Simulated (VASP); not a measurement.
Set up this calculation in VASP 6.6.1, as the native input.

| Property | Result |
| --- | --- |
| Task | dielectric tensor |
| Functional | PBEsol |
| Potentials or basis | VASP PAW PBE potentials, release 64 (Sn_d, S) |
| Cutoff | 800 eV |
| k mesh | 10 × 10 × 9 |
| Occupations | gaussian, width 0.01 eV |
| Spin | no spin polarisation |
| Further INCAR settings | ALGO = Normal; EDIFF = 1e-08 |

The structure of SnS lies in POSCAR:

```
SnS
1.0
    2.0740000000     -5.7400000000      0.0000000000
    2.0740000000      5.7400000000      0.0000000000
    0.0000000000      0.0000000000      4.1770000000
Sn S
2 2
Direct
    0.1200000000      0.8800000000      0.7500000000
    0.8800000000      0.1200000000      0.2500000000
    0.3490000000      0.6510000000      0.7500000000
    0.6510000000      0.3490000000      0.2500000000
```

Measurements of this composition are mostly on another form, of space group No. 62.

The input as run:

INCAR

```
ALGO = Normal
EDIFF = 1E-8
ENCUT = 800
GGA = PS
ISIF = 2
ISMEAR = 0
LASPH = True
LCHARG = False
LEPSILON = True
LREAL = False
LWAVE = False
NELM = 100
PREC = Accurate
SIGMA = 0.01
```

KPOINTS

```
k-points
0
Gamma
  10 10 9
```

Potentials or basis: VASP PAW PBE potentials, release 64 (Sn_d, S).

The run is started by

```sh
$ cat potpaw_PBE.64/Sn_d/POTCAR potpaw_PBE.64/S/POTCAR > POTCAR
$ mpirun -np 1 vasp_std > vasp.out
```

Results of the run:

The band gap on the k mesh is 0.58 eV, indirect (least direct gap 0.65 eV), the electronic dielectric tensor (diagonal) is 19.64, 15.14, 25.87 and the born charges (mean of the diagonal) is Sn +4.52; S -4.52 e.

Caveat: the gap is small at this level, which inflates the dielectric constant; spin-orbit coupling is left out, which moves the levels of the heavy elements; an odd mesh through Γ misses points on the zone boundary, where band edges often lie; the cell was measured hot, at 905 K.

Run time: 74 min on 1 thread of Intel(R) Xeon(R) 6975P-C (Granite Rapids), with other jobs on the host, peak memory 1.9 GiB.
